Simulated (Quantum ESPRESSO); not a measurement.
**AgI under changes of volume**

One of the cells (33.902 Å³/atom); the others are scaled copies at fixed shape and fractional positions:

```
I Ag
1.0
     0.00000    3.23650    3.23650
     3.23650    0.00000    3.23650
     3.23650    3.23650    0.00000
I Ag
1 1
Direct
  0.75000 0.75000 0.75000
  0.00000 0.00000 0.00000
```

Measurements of this composition are mostly on another form, of space group No. 229.

```yaml
Program: Quantum ESPRESSO 7.5
Functional: LDA
Potentials_or_basis: PseudoDojo 0.4.1 SR LDA standard
Cutoff: 1170 eV
Density_cutoff: 4680 eV
k_mesh: 7 × 7 × 7
Occupations: fermi-dirac, width 0.05 eV
Spin: no spin polarisation
```

```tsv
volume (Å³/atom)	energy over the lowest point (meV/atom)	pressure (GPa)
31.868	0.00	0.3
32.546	0.52	-0.6
33.224	4.42	-1.3
33.902	11.28	-2.0
34.580	20.72	-2.5
35.258	?	?
35.936	46.06	-3.5
```

Q: What does the run at 35.258 Å³/atom give?

A: Energy over the lowest point 32.41 meV/atom; pressure -3.0 GPa.

Worked out: A Birch-Murnaghan fit of order 3 (a polynomial in V^(-2/3)) to the other rows has its minimum at 32.11 Å³/atom with B0 = V·E''(V) = 41 GPa and B' = 5.4. It gives 32.41 meV/atom at 35.258 Å³/atom, against the run's 32.41, and -dE/dV = -3.0 GPa, against -3.0.

Energies are extrapolated to zero smearing.

Time and hardware: 7 timed runs behind this (LDA single point; inputs of 2 atoms) took 49 to 55 s of wall time each (median 52 s), on one thread of Arm Neoverse V1. Launch command: `OMP_NUM_THREADS=1 pw.x -in pw.in > pw.out`. The hosts were shared, so the times are rough.
